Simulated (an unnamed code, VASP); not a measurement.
**MoRu7S16 (Mo_Ru) in two plane-wave programs**

One calculation is typed for both programs; each brings its own data sets. How far apart do they land? The cell is taken from a series of runs on this material, whose earlier steps may have relaxed, scaled, displaced or heated it; both programs get it as it stands.

Calculated with the unnamed code; plane waves, with VASP 6.6.1 beside it; PBEsol.

## Step 1: Starting point

The cell holds 24 atoms: 7 Ru, 1 Mo and 16 S. Its edges and angles: a = 7.892 Å, b = 7.892 Å, c = 7.892 Å, α = 60.0°, β = 60.0°, γ = 60.0°. It derives from RuS2 (RuS2 (Pa-3)). Nearest the centre at fractional (0.500, 0.500, 0.500): Mo8 at 0.21 Å, S9 at 2.34 Å, S14 at 2.34 Å, S12 at 2.34 Å, S19 at 2.40 Å, S21 at 2.44 Å, S24 at 2.47 Å, S23 at 3.55 Å. The cell carries charge +1.

Structure file:

```
Ru Mo S
1.0
     0.00000    5.58083    5.58083
     5.58083    0.00000    5.58083
     5.58083    5.58083    0.00000
Ru Mo S
7 1 16
Cartesian
  5.5963 2.8169 2.8045
  5.5995 2.8269 8.3520
  2.8221 8.3510 5.5956
  8.3829 8.3714 5.6004
  8.3529 5.5918 2.8267
  2.8030 5.5891 2.8209
  5.5838 5.5850 11.1578
  5.4157 5.5129 5.4751
  7.7428 6.2234 4.9735
  2.1358 6.2248 4.9630
  6.2229 4.9574 2.1364
  6.2272 4.9761 7.7462
  4.9615 2.1452 6.2238
  4.9801 7.7409 6.2416
  3.4360 3.4342 3.4441
  9.0195 9.0167 9.0216
  2.1717 2.1683 2.1708
  7.7501 7.7481 7.7581
  6.2878 3.3797 4.9504
  6.2277 9.0168 4.9388
  4.9660 6.2958 3.3287
  4.9420 6.2369 9.0150
  9.0090 4.9381 6.2307
  3.3129 4.9141 6.3070
```

## Step 2: unnamed code: single point, PBEsol, pair 1

The unnamed code runs on its PAW soft_1 files.

A single point takes one fixed geometry, so differences don't come from the geometry; what else differs is listed under the comparison.

The input, input.yaml:

```yaml
crystal:
  checkpoint: "../qp1_M1.relax.run"
  host: checkpoint
total_charge: 1
basis:
  ecutwfc: 420
  xc_grid: 2
hamiltonian:
  xc: pbesol
  pseudopotentials: { kind: paw, paw: { folder: soft_1 }, xc_functional: pbe }
kpoints:
  mp_grid: { grid: [1, 1, 1] }
magnetization:
  spin_polarized: true
  initial_magnetization: 1
  spin_locking: { lock_magnetization: hard }
scf:
  occupations: { method: fermi_dirac, width: 0.01 }
  max_iter: 100
output:
  forces: true
  eigenvalues: true
  charged_corrections:
    epsilon: 16.58
    static_epsilon: 20.97
    defect_position: [0.5, 0.5, 0.5]
checkpoint:
  read: "../qp1_M1.relax.run"
  write: "../qp1_M1.s0.run"
  compress: false
  write_wavefunctions: false
  write_every: 100000
```

The run is started by

```sh
> dft run input.yaml --threads 4 --pin off --max-ram 15073MiB --backend cpu --events-out ev --progress --plain --runs-dir out
```

Numbers of over 12 decimals in the logs are rounded to 6 here.

The log of the run:

```text
crystal.checkpoint: the structure is that of <dir>, a `relax` run, at its step 10: its result, under pbesol at a charge of 1 e; 24 atoms read, 1 with a starting moment; crystal.structure_sha256 for this input is
Engine: dft, aarch64-unknown-linux-gnu
Pseudopotentials: kind: paw
Pseudopotential: Ru, paw, valence charge 16, recommended cutoff 420 eV (normal), soft_1/Ru.paw
Pseudopotential: Mo, paw, valence charge 14, recommended cutoff 420 eV (normal), soft_1/Mo.paw
Pseudopotential: S, paw, valence charge 6, recommended cutoff 420 eV (normal), soft_1/S.paw
Functional definition: PBEsol
  exchange = pbesol_x
  correlation = pbesol_c
Crystal: 24 atoms, lattice volume = 347.637 Å³
Basis set: ecut = 420 eV, 6855 PW (Γ), exchange–correlation on 108×108×108 points (8 copies of the dense FFT grid, shifted against one another)
Bands: 135, of which v1, the nominal top of the filled ones, is band 111 counted from 1 (110 counted from 0)
Symmetry: 1 space group operations
Space group: P1 (ITA 1), of the structure as read, at distance tolerance 7.0e-5 Å
Magnetic group: BNS 1.1 (UNI 1), of the structure as read, at distance tolerance 7.0e-5 Å
k-points: 1
Non-local potential: Ru, projectors of the file, l = 0: 3, l = 1: 2, l = 2: 2, l = 3: 1
Non-local potential: Mo, projectors of the file, l = 0: 3, l = 1: 2, l = 2: 2, l = 3: 1
Non-local potential: S, projectors of the file, l = 0: 2, l = 1: 2, l = 2: 1
PAW form: soft (Blöchl's): semilocal exchange-correlation on the pseudo side does not see the compensation charge
PAW frozen core: Ru, regenerated for the run's functional, and the local potential with it (the file was generated under x = pbe(κ = 0.804, μ = 0.219515), c = pbe(β = 0.066725))
PAW frozen core: Mo, regenerated for the run's functional, and the local potential with it (the file was generated under x = pbe(κ = 0.804, μ = 0.219515), c = pbe(β = 0.066725))
PAW frozen core: S, regenerated for the run's functional, and the local potential with it (the file was generated under x = pbe(κ = 0.804, μ = 0.219515), c = pbe(β = 0.066725))
PAW one-centre angular grid: Ru, 590 points (default); XC on 64 Gauss nodes
PAW one-centre angular grid: Mo, 590 points (default); XC on 64 Gauss nodes
PAW one-centre angular grid: S, 110 points (default); XC on 64 Gauss nodes
Initial density: read from a saved state, or passed on in memory by an earlier SCF of this step, an earlier step, the calling program or the single point that the run made first
Stability of the state it starts from, as read at its close in the collinear treatment: not read negative (Ritz values of 1 − χ₀K, real part plus size of imaginary part, from 0.23 to 0.34, by its mixing steps under no symmetry); read among states of the locked total moment alone; its run was given moments
Starting moments: Σ|m| = 1 μB on 1 of 24 sites; this step starts from the density that it was given
Initial wavefunctions: pseudopotential atomic-orbital guess — the wavefunctions supplied were not used: wavefunction packing (Γ-real/complex/spinor) differs
Functional: x = pbesol(κ = 0.804, μ = 0.123457), c = pbesol(β = 0.046)
iter 1 solved again at ethr=1.61e-4 eV; its pass at ethr=3.10e-3 eV (dr2=3.56e-1 eV) is discarded
SCF iter   1: F=—  HF=-59805.197898 eV  |F-HF|=—  |Δ(HF+E_count)|=         —  Δρ=6.10e-3 (↑5.71e-3 ↓6.10e-3)  dr2=3.58e-1  dr2_m=9.13e-3  M=1.000 μB ∫|m|=1.168 μB  β_m=0.30  ethr=1.61e-4  ⟨swp⟩=3.0  Hψ=1647  notcnv=0
preconditioner: auto → Resta (q_TF=auto, 2.530 Å⁻¹)  ε∞=9.6  [insulator: Δε(μ)=0.182 eV  Ē_g=8.507 eV  σ=0.010 eV  W_gap=1.00  n_scr=112 (ndim 8)  ℏωp=25.0 eV  f_vac=0.000  D(μ)=0.03/eV (n_scr^D=0)  ε∞_Penn≈9.6]
spin=Collinear: Resta preconditioning applied to the charge; magnetization (m = ρ↑ − ρ↓) channel mixes plain (no charge-response kernel on spin).
SCF iter   2: F=—  HF=-59805.146610 eV  |F-HF|=—  |Δ(HF+E_count)|=   5.13e-2  Δρ=4.23e-3 (↑4.03e-3 ↓4.23e-3)  dr2=1.35e-1  dr2_m=6.21e-3  M=1.000 μB ∫|m|=1.197 μB  β_m=0.52  ethr=1.61e-4  ⟨swp⟩=2.0  Hψ=318  notcnv=0
SCF iter   3: F=—  HF=-59805.120250 eV  |F-HF|=—  |Δ(HF+E_count)|=   2.64e-2  Δρ=2.53e-3 (↑1.84e-3 ↓2.53e-3)  dr2=7.90e-2  dr2_m=3.61e-3  M=1.000 μB ∫|m|=1.271 μB  β_m=0.52  ethr=6.10e-5  ⟨swp⟩=3.0  Hψ=526  notcnv=0
SCF iter   4: F=—  HF=-59805.117352 eV  |F-HF|=—  |Δ(HF+E_count)|=   2.90e-3  Δρ=2.32e-3 (↑2.32e-3 ↓1.36e-3)  dr2=1.15e-2  dr2_m=9.03e-3  M=1.000 μB ∫|m|=1.421 μB  β_m=0.72  ethr=3.57e-5  ⟨swp⟩=2.5  Hψ=323  notcnv=0
SCF iter   5: F=—  HF=-59805.130294 eV  |F-HF|=—  |Δ(HF+E_count)|=   1.29e-2  Δρ=2.26e-3 (↑2.11e-3 ↓2.26e-3)  dr2=1.54e-2  dr2_m=1.20e-2  M=1.000 μB ∫|m|=1.602 μB  β_m=0.86  ethr=5.20e-6  ⟨swp⟩=3.0  Hψ=530  notcnv=0
[...]
SCF iter  15: F=—  HF=-59805.154033 eV  |F-HF|=—  |Δ(HF+E_count)|=   1.21e-5  Δρ=3.33e-5 (↑2.23e-5 ↓3.33e-5)  dr2=2.66e-6  dr2_m=2.04e-6  M=1.000 μB ∫|m|=1.884 μB  β_m=0.85  ethr=3.45e-8  ⟨swp⟩=2.0  Hψ=449  notcnv=0  defer=28
SCF iter  16: F=—  HF=-59805.154039 eV  |F-HF|=—  |Δ(HF+E_count)|=   6.35e-6  Δρ=1.84e-5 (↑1.54e-5 ↓1.84e-5)  dr2=2.92e-6  dr2_m=4.61e-7  M=1.000 μB ∫|m|=1.885 μB  β_m=0.81  ethr=1.21e-9  ⟨swp⟩=3.0  Hψ=614  notcnv=0  defer=28
SCF iter  17: F=—  HF=-59805.154040 eV  |F-HF|=—  |Δ(HF+E_count)|=   5.19e-7  Δρ=1.42e-5 (↑8.80e-6 ↓1.42e-5)  dr2=1.84e-6  dr2_m=1.91e-7  M=1.000 μB ∫|m|=1.886 μB  β_m=0.78  ethr=1.21e-9  ⟨swp⟩=2.0  Hψ=463  notcnv=0  defer=28
SCF iter  18: F=—  HF=-59805.154040 eV  |F-HF|=—  |Δ(HF+E_count)|=   1.08e-7  Δρ=6.20e-6 (↑5.13e-6 ↓6.20e-6)  dr2=2.61e-7  dr2_m=6.00e-8  M=1.000 μB ∫|m|=1.886 μB  β_m=0.85  ethr=8.33e-10  ⟨swp⟩=2.0  Hψ=427  notcnv=0  defer=28
SCF iter  19: F=—  HF=-59805.154040 eV  |F-HF|=—  |Δ(HF+E_count)|=   1.13e-7  Δρ=5.35e-6 (↑5.35e-6 ↓3.80e-6)  dr2=3.22e-7  dr2_m=2.12e-8  M=1.000 μB ∫|m|=1.886 μB  β_m=0.72  ethr=1.18e-10  ⟨swp⟩=2.0  Hψ=449  notcnv=0  defer=28
SCF iter  20: F=—  HF=-59805.154040 eV  |F-HF|=—  |Δ(HF+E_count)|=   1.81e-9  Δρ=2.22e-6 (↑1.63e-6 ↓2.22e-6)  dr2=6.04e-8  dr2_m=4.06e-9  M=1.000 μB ∫|m|=1.886 μB  β_m=0.66  ethr=4.52e-11  ⟨swp⟩=8.0  Hψ=1368  notcnv=0
SCF iter  21: F=—  HF=-59805.154040 eV  |F-HF|=—  |Δ(HF+E_count)|=  8.95e-10  Δρ=1.36e-6 (↑6.89e-7 ↓1.36e-6)  dr2=1.31e-8  dr2_m=1.74e-9  M=1.000 μB ∫|m|=1.886 μB  β_m=0.62  ethr=2.73e-11  ⟨swp⟩=3.5  Hψ=707  notcnv=0
SCF iter  22: F=-59805.154040 eV  HF=-59805.154040 eV  |F-HF|=1.73e-9  |Δ(HF+E_count)|=   2.06e-9  Δρ=4.86e-7 (↑3.54e-7 ↓4.86e-7)  dr2=2.41e-9  dr2_m=2.09e-10  M=1.000 μB ∫|m|=1.886 μB  ethr=5.91e-12  ⟨swp⟩=3.0  Hψ=705  notcnv=0
SCF 1 converged in 22 iterations: F = -59805.154040 eV  dr2 = 2.41e-9
  greatest PAW one-centre occupation: 1.000 electrons in one spin orbital (limit 2), on the Ru atom at site 1 (counted from 0), in its partial waves of l = 0
SCF converged after 22 iterations
Stability checked in part: among states of this total moment the steps that led to this state did not find it unstable. No probe was made; neither looks for a lower state of another moment (fixed_total_moment; see scf.lower_state_search)
Magnetization: 1.0000 μB (111.0000 up, 110.0000 down)
Absolute magnetization: 1.9349 μB (∫|ρ↑−ρ↓|, with the PAW one-centre terms)
Spin contamination: 0.6009 ħ² per cell (⟨S²⟩ above its minimum at these occupations)
Per-site moments (μB) at R_I (Å): [(-0.080199, 0.958546), (-0.035211, 0.938149), (0.036211, 0.946208), (0.074793, 0.946906), (0.063028, 0.937350), (0.055785, 0.961465), (0.085850, 0.952817), (0.473854, 0.960539), (-0.00164409, 0.907113), (0.015388, 0.914057), (-0.00958253, 0.903042), (-0.000411629, 0.908529), (0.013652, 0.913554), (-0.00528595, 0.911366), (-0.000604942, 0.905823), (-0.0023294, 0.905334), (-0.00167952, 0.905823), (-0.000923113, 0.905334), (0.0006923, 0.913554), (-0.000273625, 0.911366), (-0.00804696, 0.903042), (0.00316911, 0.908529), (0.000423228, 0.907113), (0.000801881, 0.914057)]
Free energy (F): -59805.154040 eV
Harris-Foulkes:  -59805.154040 eV  (|F-HF|=1.73e-9)
Internal energy: -59805.154040 eV  (E = F + TS)
E sigma→0 (E₀):  -59805.154040 eV
Entropy (-TS):   -0.000000 eV (-0.000 meV/atom)
Fermi energy:    13.605988 (↑ 13.535044, ↓ 13.659121) eV
--- Per-component energies (eV) ---
  E_band       = -935.161270
  E_kinetic    = 5356.012811
  E_local      = -15519.171168  (includes V_loc(G=0)·N_el)
  E_nonlocal   = 3600.426344
  E_hartree    = 5505.828271
  E_xc         = -2773.786185
  E_vxc        = -3052.803276  (∫ρ·V_xc dr)
  E_paw        = -36714.865765  (= ΣΔE_a)
  E_vpaw       = -2331.286168  (= ΣTr[D̂ρ^β])
  E_aug_tail   = 0.004358  (compensation charges beyond the density's cutoff)
  E_ewald      = -19262.576272
  E_core_change = 2.973567  (= ΣΔE_core)
  E_smearing   = -0.000000  (= −TS)
  E_closure    = -0.000000  (closes the sum)
  E_deformation_potential = 20.360153  (in the stress; not in F)
  Σ components = -59805.154040   (vs F -59805.154040, Δ=0.00e0)
--- Forces (eV/Å), atoms counted from 1 ---
  atom   1  Ru     0.30123358    -0.18651394     0.28667604
  atom   2  Ru     0.21096196     0.13533204     0.02548230
  atom   3  Ru     0.08949148     0.10600560     0.14350974
  atom   4  Ru    -0.17587416     0.26513592     0.11798590
  atom   5  Ru     0.02496963    -0.06183766    -0.09976904
  atom   6  Ru     0.26343641     0.13330976    -0.28964756
  atom   7  Ru     0.03382111     0.10757261     0.09377156
  atom   8  Mo     0.66873046     0.65192019     0.62787923
  atom   9  S      0.58456754    -0.40968555    -0.11323410
  atom  10  S      0.39033621    -0.35643172     0.20508613
  atom  11  S     -0.32520534     0.17063836     0.38636588
  atom  12  S     -0.53678021    -0.07716630     0.72319549
  atom  13  S      0.29080816     0.43283691    -0.51973572
  atom  14  S     -0.25146561     0.60608826    -0.61497089
  atom  15  S     -0.18801334    -0.20331551    -0.23907198
  atom  16  S     -0.18635607    -0.18483005    -0.19454917
  atom  17  S      0.20918032     0.25147839     0.20640541
  atom  18  S      0.21036887     0.23522961     0.25165030
  atom  19  S     -0.59656495    -0.80268196    -0.13406675
  atom  20  S     -0.35854617    -0.33489717     0.30015486
  atom  21  S     -0.21510638    -0.49560135    -0.27042521
  atom  22  S      0.30244181    -0.37850217    -0.24517676
  atom  23  S     -0.21972755     0.29615926    -0.24650017
  atom  24  S     -0.52670562     0.09976003    -0.40101616
  max |Σ_I F_I| component: 3.56e-6 eV/Å
--- Charged-cell corrections in eV (Makov–Payne, q = +1.000 e, ε = 16.580 of the electrons, 20.970 with the ions) ---
  F (periodic)     = -59805.154040  (uncorrected; the corrections below are reported, never added to it)
  E_corr1          = +0.178375  (monopole, q²α_M/2εL)
  F Makov-Payne    = n/a  (the rows are of the electrons' constant alone; dft place-levels tells what screens the charge)
  no potential alignment in this run, which stands beside a crystal: run the host's input off dft write-host-input, and read the two finished runs by dft place-levels (neither reads a slab, a wire or a sheet, whose cell leaves a vacuum)
--- Band table (eV) ---
  k-point 0 ↑: bands = [... 107 lower, 13.0113, 13.0865, 13.2287, 13.3506, 13.7195, 14.0749, 15.8146, 15.8980, ... 20 higher]
  k-point 0 ↓: bands = [... 107 lower, 13.0435, 13.1145, 13.4924, 13.8258, 13.9267, 14.0835, 15.8403, 15.9206, ... 20 higher]
```

The job ended after 8.8 s (4 threads of Arm Neoverse V1, shared host; peak memory 0.65 GiB).

[end of part 1 of 3]

[Lines on the potential files, build, host, timing and source positions are cut from VASP's logs without a mark.]

[Logs are printed without paths, hosts, clocks, repeated set-up lines and the standing remarks that a program may print on its own settings, such as how far it seeks lower states.]

[Hosts, paths, dates, database ids (printed as entryN), source tags and the programs' standing remarks are cut or masked in the printed files.]

[VASP runs that did not converge can be left out without a line of their own.]
